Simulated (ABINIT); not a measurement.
MgTe:

```xyz
4
Lattice="4.5200 0.0000 0.0000 -2.2600 3.9144 0.0000 0.0000 0.0000 7.3300" Properties=species:S:1:pos:R:3 pbc="T T T"
Te    2.2600    1.3048    6.4870
Te    0.0000    2.6096    2.8220
Mg    2.2600    1.3048    3.6650
Mg    0.0000    2.6096    0.0000
```

| Item | Value |
| --- | --- |
| Program | ABINIT 10.8.3 (patched build) |
| Task | relaxation of cell and atoms |
| Functional | LDA |
| Potentials or basis | JTH PAW LDA v2.0 |
| Cutoff | 517 eV |
| k mesh | 7 × 7 × 4 |
| Occupations | fermi-dirac, width 0.05 eV |
| Spin | no spin polarisation |

At the start: pressure -0.0 GPa; volume 32.42 Å³/atom.

Where does the relaxation end?

Over 6 steps the energy falls by 3.3 meV/atom and the volume is 32.36 Å³/atom (-0.2 %); space group P6_3mc (No. 186, to 0.05 Å).

Step by step:
| step | energy change (eV) | largest force (eV/Å) | pressure (GPa) | volume (Å³) |
| --- | --- | --- | --- | --- |
| 1 | 0.0000 | 0.2236 | -0.03 | 129.69 |
| 2 | -0.0027 | 0.2020 | -0.03 | 129.68 |
| 3 | -0.0118 | 0.0065 | -0.01 | 129.56 |
| 4 | -0.0121 | 0.0212 | -0.01 | 129.57 |
| 5 | -0.0121 | 0.0228 | -0.01 | 129.56 |
| 6 | -0.0130 | 0.0250 | 0.02 | 129.44 |

Final structure:
```
Te Mg
1.0
     4.51923    0.00000    0.00000
    -2.25962    3.91377    0.00000
     0.00000    0.00000    7.31813
Te Mg
2 2
Cartesian
  2.2596 1.3046 6.4524
  0.0000 2.6092 2.7934
  2.2596 1.3046 3.6832
  0.0000 2.6092 0.0241
```

Timing: the LDA cell relaxation behind this (4 atoms in its input) took 7.2 min of wall time on one thread of AMD EPYC 7R43 (Zen 3). Command: `abinit run.abi > log 2>&1`. The host was shared with other jobs.
